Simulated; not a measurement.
Runs of the program on GaSb. The structure is cubic, space group F-43m (No. 216). Conventional cell: a = 6.118 Å, b = 6.118 Å, c = 6.118 Å, α = 90.00°, β = 90.00°, γ = 90.00°. Around Sb (site symmetry -43m) lie 4 Ga at 2.65 Å. Ga (site symmetry -43m) is surrounded by 4 Sb at 2.65 Å.

| task | cell | target pressure (GPa) | points for each segment of the path | gap on the mesh (eV) | pressure (GPa) |
| --- | --- | --- | --- | --- | --- |
| relaxation of cell and atoms | relaxed to 5 GPa | 5 | - | (a) | 5.0 |
| relaxation of cell and atoms | relaxed to 10 GPa | 10 | - | 0.65 | 10.0 |
| relaxation of cell and atoms | relaxed to 2 GPa | 2 | - | none | 2.0 |
| single point | strained by +1 % | - | - | none | 2.3 |
| relaxation of cell and atoms | relaxed to 30 GPa | 30 | - | 0.38 | 30.0 |
| band structure | as given | - | 14 | none | 2.3 |
| relaxation of cell and atoms | relaxed to 20 GPa | 20 | - | 0.54 | 20.0 |

Alike in all rows: level PBE; potentials or basis built-in PAW; no spin polarisation; k mesh 8 × 8 × 8; cutoff (eV) 420; smearing fermi-dirac 0.05 eV.

Question: Fill in the values left out.

Answer: (a) 0.35.

Caveats: the plane-wave basis is chosen anew once the cell has moved, so the energies of steps on either side of that aren't comparable (some runs); spin-orbit coupling is left out, which moves the levels of the heavy elements (some runs).

A k mesh can miss the band edges, and the runs leave out spin-orbit coupling on Ga, Sb.

A gap of «none» marks a metal or a gap under the smearing width.

Wall-clock times with 2 atoms in the input: PBE single point, 4.3 s; PBE band structure, 4.8 s; PBE cell relaxation (5 runs), 6.9 to 11 s each. They ran on 2 threads of Arm Neoverse V1. Launch command: `dft run input.yaml --threads 2 --pin off --max-ram 5632MiB --backend cpu --events-out ev --progress --plain --runs-dir out`. Each time covers all that its run computed. The hosts were shared, and the program was a development build.
